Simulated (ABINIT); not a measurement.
# CuO (Tenorite) (C2/c) in ABINIT: notebook, part 2 of 3

ABINIT 10.8.3 (patched build).

## Step 4: Single point, PBEsol

run.abi reads:

```
pp_dirpath "./"
pseudos "Cu.upf, O.upf"

acell 2.9004842893 2.9004842893 5.1288 Angstrom
rprim
     0.8073996500    -0.5900049196     0.0000000000
     0.8073996500     0.5900049196     0.0000000000
    -0.1657361228     0.0000000000     0.9861701362
ntypat 2
znucl 29 8
natom 4
typat 1 1 2 2
xred
     0.5000000000     0.0000000000     0.5000000000
     0.0000000000     0.5000000000     0.0000000000
     0.4184000000     0.5816000000     0.7500000000
     0.5816000000     0.4184000000     0.2500000000
chkprim 0
chksymtnons 0
tolsym 1.0e-6

ecut 1142.878222 eV

kptopt 1
ngkpt 8 8 4
nshiftk 1
shiftk 0.0 0.0 0.0

ixc -116133

nband 30
occopt 3
tsmear 0.05 eV

nstep 100
tolvrs 1.0e-10

iomode 3
prtwf 0
prtden 0
prteig 0
prtebands 0
enunit 1
```

Potentials or basis: PseudoDojo NC SR PBEsol v0.4.1 standard.

On the command line:

```
$ mpirun --bind-to none -np 4 abinit run.abi > log 2>&1
```

run.abo:

```text
.Version 10.8.3 of ABINIT
 Symmetries : space group C2/c (# 15); Bravais mC (1-face-center monocl.)
================================================================================
 Values of the parameters that define the memory need of the present run
     intxc =       0    ionmov =       0      iscf =       7    lmnmax =       6
     lnmax =       6     mgfft =      60  mpssoang =       3    mqgrid =    3001
     natom =       4  nloc_mem =       1    nspden =       1   nspinor =       1
    nsppol =       1      nsym =       4    n1xccc =    2501    ntypat =       2
    occopt =       3   xclevel =       2
       mpw =        3580          nfft =       61440          nkpt =          78
================================================================================
================================================================================

--------------------------------------------------------------------------------
------------- Echo of variables that govern the present computation ------------
--------------------------------------------------------------------------------
 -outvars: echo values of preprocessed input variables --------
            acell      5.4811209393E+00  5.4811209393E+00  9.6920273546E+00 Bohr
              amu      6.35460000E+01  1.59994000E+01
          chkprim           0
      chksymtnons           0
             ecut      4.20000000E+01 Hartree
           enunit           1
                       outvar_i_n : Printing only first  50 k-points.
              ixc     -116133
                       outvar_i_n : Printing only first  50 k-points.
         kptrlatt        8    0    0      0    8    0      0    0    4
          kptrlen      3.87681094E+01
            natom           4
            nband          30
            ngfft          32      32      60
             nkpt          78
            nstep         100
             nsym           4
           ntypat           2
                       prtocc : prtvol=0, do not print more k-points.
           occopt           3
           prtden           0
        prtebands           0
           prteig           0
            prtwf           0
            rprim      8.0739965000E-01 -5.9000491960E-01  0.0000000000E+00
                       8.0739965000E-01  5.9000491960E-01  0.0000000000E+00
                      -1.6573612280E-01  0.0000000000E+00  9.8617013620E-01
          spgroup          15
           tolsym      1.00000000E-06
           tolvrs      1.00000000E-10
           tsmear      1.83746611E-03 Hartree
            typat      1  1  2  2
                       outvars : Printing only first  50 k-points.
           xangst      7.4591128670E-01 -8.5564999995E-01  2.5289346973E+00
                       1.1709250000E+00  8.5564999995E-01  0.0000000000E+00
                       1.7043294300E+00  2.7928415999E-01  3.7934020459E+00
                       2.1293431434E+00 -2.7928415999E-01  1.2644673486E+00
            xcart      1.4095680461E+00 -1.6169441595E+00  4.7789939681E+00
                       2.2127275640E+00  1.6169441595E+00  0.0000000000E+00
                       3.2207158511E+00  5.2777057368E-01  7.1684909522E+00
                       4.0238753690E+00 -5.2777057368E-01  2.3894969841E+00
             xred      5.0000000000E-01 -2.3689318582E-17  5.0000000000E-01
                      -3.4291229366E-17  5.0000000000E-01  0.0000000000E+00
                       4.1840000000E-01  5.8160000000E-01  7.5000000000E-01
                       5.8160000000E-01  4.1840000000E-01  2.5000000000E-01
            znucl       29.00000    8.00000

================================================================================

 chkinp: Checking input parameters for consistency.

================================================================================
== DATASET  1 ==================================================================

[... 91 lines left out ...]

 Integrated electronic density in atomic spheres:
 ------------------------------------------------
 Atom  Sphere_radius  Integrated_density
    1        2.00000         17.29736424
    2        2.00000         17.29736424
    3        2.00000          6.18307210
    4        2.00000          6.18307210
================================================================================

 ----iterations are completed or convergence reached----

 Mean square residual over all n,k,spin=   11.653E-08; max=  23.138E-05
 reduced coordinates (array xred) for    4 atoms
       0.500000000000     -0.000000000000      0.500000000000
      -0.000000000000      0.500000000000      0.000000000000
       0.418400000000      0.581600000000      0.750000000000
       0.581600000000      0.418400000000      0.250000000000
 rms dE/dt=  1.4105E-02; max dE/dt=  2.4431E-02; dE/dt below (all hartree)
    1       0.000000000000      0.000000000000      0.000000000000
    2       0.000000000000      0.000000000000      0.000000000000
    3      -0.024430704856      0.024430704856      0.000000000000
    4       0.024430704856     -0.024430704856      0.000000000000

 cartesian coordinates (angstrom) at end:
    1      0.74591128669734    -0.85564999995476     2.52893469727128
    2      1.17092500000566     0.85564999995476     0.00000000000000
    3      1.70432943004884     0.27928415998523     3.79340204590692
    4      2.12934314335716    -0.27928415998523     1.26446734863564

 cartesian forces (hartree/bohr) at end:
    1     -0.00000000000000    -0.00000000000000    -0.00000000000000
    2     -0.00000000000000    -0.00000000000000    -0.00000000000000
    3      0.00000000000000    -0.00755459139127    -0.00000000000000
    4     -0.00000000000000     0.00755459139127     0.00000000000000
 frms,max,avg= 3.0841490E-03 7.5545914E-03   0.000E+00  0.000E+00  0.000E+00 h/b

 cartesian forces (eV/Angstrom) at end:
    1     -0.00000000000000    -0.00000000000000    -0.00000000000000
    2     -0.00000000000000    -0.00000000000000    -0.00000000000000
    3      0.00000000000000    -0.38847270854121    -0.00000000000000
    4     -0.00000000000000     0.38847270854121     0.00000000000000
 frms,max,avg= 1.5859332E-01 3.8847271E-01   0.000E+00  0.000E+00  0.000E+00 e/A
 length scales=  5.481120939275  5.481120939275  9.692027354556 bohr
              =  2.900484289300  2.900484289300  5.128800000000 angstroms
 Fermi (or HOMO) energy (eV) =   6.91291   Average Vxc (eV)= -12.60678
 Eigenvalues (   eV  ) for nkpt=  78  k points:
 kpt#   1, nband= 30, wtk=  0.00391, kpt=  0.0000  0.0000  0.0000 (reduced coord)
-105.33067 -105.32999  -63.05760  -63.05728  -63.01657  -63.00793  -62.60146  -62.60098
 -13.00581  -11.63585   -1.39624    1.26001    1.67716    3.61708    3.72571    3.73540
   3.88668    3.99158    4.15614    4.36284    4.59094    4.77246    4.83567    5.32986
   7.11854    7.84177    8.53226   12.75097   14.94175   20.09154
 prteigrs : prtvol=0 or 1, do not print more k-points.

--- !EnergyTerms
iteration_state     : {dtset: 1, }
comment             : Components of total free energy in Hartree
kinetic             :  1.95996377857674E+02
hartree             :  1.35116731504219E+02
xc                  : -5.43586918388117E+01
Ewald energy        : -2.48584466339233E+02
psp_core            :  1.01850681161483E+01
local_psp           : -3.78070969844595E+02
non_local_psp       : -7.20899132515816E+01
internal            : -4.11805863796179E+02
'-kT*entropy'       : -6.60117780264790E-04
total_energy        : -4.11806523913959E+02
total_energy_eV     : -1.12058263808375E+04
band_energy         : -4.10611605345808E+01
...

 Cartesian components of stress tensor (hartree/bohr^3)
  sigma(1 1)=  1.60010517E-04  sigma(3 2)=  0.00000000E+00
  sigma(2 2)=  4.71454354E-05  sigma(3 1)=  1.20852502E-05
  sigma(3 3)=  2.04662471E-04  sigma(2 1)=  0.00000000E+00

-Cartesian components of stress tensor (GPa)         [Pressure= -4.0387E+00 GPa]
- sigma(1 1)=  4.70767194E+00  sigma(3 2)=  0.00000000E+00
- sigma(2 2)=  1.38706660E+00  sigma(3 1)=  3.55560336E-01
- sigma(3 3)=  6.02137779E+00  sigma(2 1)=  0.00000000E+00

== END DATASET(S) ==============================================================
================================================================================

 -outvars: echo values of variables after computation  --------
            acell      5.4811209393E+00  5.4811209393E+00  9.6920273546E+00 Bohr
           etotal     -4.1180652391E+02
            fcart     -0.0000000000E+00 -0.0000000000E+00 -0.0000000000E+00
                      -0.0000000000E+00 -0.0000000000E+00 -0.0000000000E+00
                       4.4715239532E-21 -7.5545913913E-03 -1.0243003136E-20
                      -4.4715239532E-21  7.5545913913E-03  1.0243003136E-20
            rprim      8.0739965000E-01 -5.9000491960E-01  0.0000000000E+00
                       8.0739965000E-01  5.9000491960E-01  0.0000000000E+00
                      -1.6573612280E-01  0.0000000000E+00  9.8617013620E-01
           strten      1.6001051692E-04  4.7145435377E-05  2.0466247134E-04
                       0.0000000000E+00  1.2085250196E-05  0.0000000000E+00
           xangst      7.4591128670E-01 -8.5564999995E-01  2.5289346973E+00
                       1.1709250000E+00  8.5564999995E-01  0.0000000000E+00
                       1.7043294300E+00  2.7928415999E-01  3.7934020459E+00
                       2.1293431434E+00 -2.7928415999E-01  1.2644673486E+00
             xred      5.0000000000E-01 -2.3689318582E-17  5.0000000000E-01
                      -3.4291229366E-17  5.0000000000E-01  0.0000000000E+00
                       4.1840000000E-01  5.8160000000E-01  7.5000000000E-01
                       5.8160000000E-01  4.1840000000E-01  2.5000000000E-01
 Calculation completed.
```

It took 92 s on 4 MPI ranks of Arm Neoverse V1, shared host; peak memory 0.4 GiB.

What came out:

```yaml
Free_energy: -11205.8264 eV
Pressure: -4.0 GPa
Largest_force: 0.388 eV/Å
Band_gap_on_the_k_mesh: none (metal or under the smearing width)
Valence_electrons_inside_the_program's_atomic_spheres: Cu 17.30; O 6.18
```

Forces in eV/Å, atoms in the order of the input:
```
Cu   0.000  0.000  0.000
Cu   0.000  0.000  0.000
O    0.000 -0.388  0.000
O    0.000  0.388  0.000
```

Levels at points of the mesh, in eV from the Fermi level:
```tsv
k point	band 21	band 22	band 23	band 24	band 25	band 26	band 27	band 28	band 29	band 30
(0.00, 0.00, 0.00)	-2.32	-2.14	-2.08	-1.58	0.21	0.93	1.62	5.84	8.03	13.18
(0.50, 0.00, 0.00)	-1.97	-1.53	-1.48	-1.33	-0.02	0.23	4.69	6.14	6.83	10.94
(0.50, 0.50, 0.00)	-2.06	-2.04	-1.66	-1.13	-0.61	1.05	3.16	6.93	8.35	9.87
(0.00, 0.00, 0.50)	-2.17	-2.17	-1.47	-1.47	0.22	0.22	3.82	3.82	11.51	11.51
(0.50, 0.00, 0.50)	-2.12	-2.06	-1.66	-1.52	-0.08	0.74	4.95	6.41	7.86	8.43
(0.50, 0.50, 0.50)	-1.60	-1.60	-1.23	-1.23	-0.44	-0.44	5.05	5.05	8.86	8.86
```

Caveat: the run has no spin polarisation; semilocal functionals often make such compounds metallic where correlation or magnetic order opens a gap, which also shifts bond lengths.

## Step 5: Single point, PBE

run.abi reads:

```
# Pseudopotentials
pp_dirpath "./"
pseudos "Cu.upf, O.upf"

# Structure
acell 3*1.0 Angstrom
rprim
     2.3418500000    -1.7113000000     0.0000000000
     2.3418500000     1.7113000000     0.0000000000
    -0.8500274268     0.0000000000     5.0578693947
ntypat 2
znucl 29 8
natom 4
typat 1 1 2 2
xcart
     0.7459112866    -0.8556500000     2.5289346974
     1.1709250000     0.8556500000     0.0000000000
     1.7043294299     0.2792841600     3.7934020460
     2.1293431433    -0.2792841600     1.2644673487 Angstrom
chkprim 0
chksymtnons 0
tolsym 1.0e-6

# Plane-wave basis
ecut 46.0

# k points
kptopt 1
ngkpt 8 8 4
nshiftk 1
shiftk 0.0 0.0 0.0

# Exchange and correlation
ixc 11

# Bands and occupations
nband 30
occopt 3
tsmear 0.00183747

# SCF cycle
nstep 100
tolvrs 1.0e-10

# Output
iomode 3
prtwf 0
prtden 0
prteig 0
prtebands 0
enunit 2
```

Potentials or basis: unnamed-code NC PBE.

On the command line:

```
$ mpirun --bind-to none -np 4 abinit run.abi > log 2>&1
```

Run time: 97 s. Hardware: 4 MPI ranks of Intel Xeon Platinum 8488C (Sapphire Rapids), shared host; peak memory 0.44 GiB.

The run converged. Its results:

```
Free energy                                           : -11252.8904 eV
Pressure                                              : 5.7 GPa
Largest force                                         : 0.268 eV/Å
Band gap on the k mesh                                : none (metal or under the smearing width)
Valence electrons inside the program's atomic spheres : Cu 17.31; O 6.20
```

Forces on the atoms (eV/Å):
```
Cu   0.000  0.000  0.000
Cu   0.000  0.000  0.000
O    0.000 -0.268  0.000
O    0.000  0.268  0.000
```

Stress tensor (GPa, compression positive):
```
 5.44  0.00 -1.02
 0.00  6.88  0.00
-1.02  0.00  4.80
```

Levels at points of the mesh, in eV from the Fermi level:
| k point | band 23 | band 24 | band 25 | band 26 | band 27 | band 28 |
| --- | --- | --- | --- | --- | --- | --- |
| (0.00, 0.00, 0.00) | -2.11 | -1.61 | 0.20 | 0.92 | 1.70 | 6.01 |
| (0.50, 0.00, 0.00) | -1.49 | -1.36 | -0.02 | 0.23 | 4.84 | 6.29 |
| (0.50, 0.50, 0.00) | -1.67 | -1.16 | -0.62 | 1.05 | 3.32 | 7.07 |
| (0.00, 0.00, 0.50) | -1.49 | -1.49 | 0.22 | 0.22 | 3.91 | 3.91 |
| (0.50, 0.00, 0.50) | -1.68 | -1.55 | -0.09 | 0.73 | 5.09 | 6.51 |
| (0.50, 0.50, 0.50) | -1.25 | -1.25 | -0.44 | -0.44 | 5.20 | 5.20 |

Caveat: the run has no spin polarisation; semilocal functionals often make such compounds metallic where correlation or magnetic order opens a gap, which also shifts bond lengths. With open d or f shells a metallic result of PBE can be an artefact of self-interaction; +U or a hybrid may open a gap.

[end of part 2 of 3]
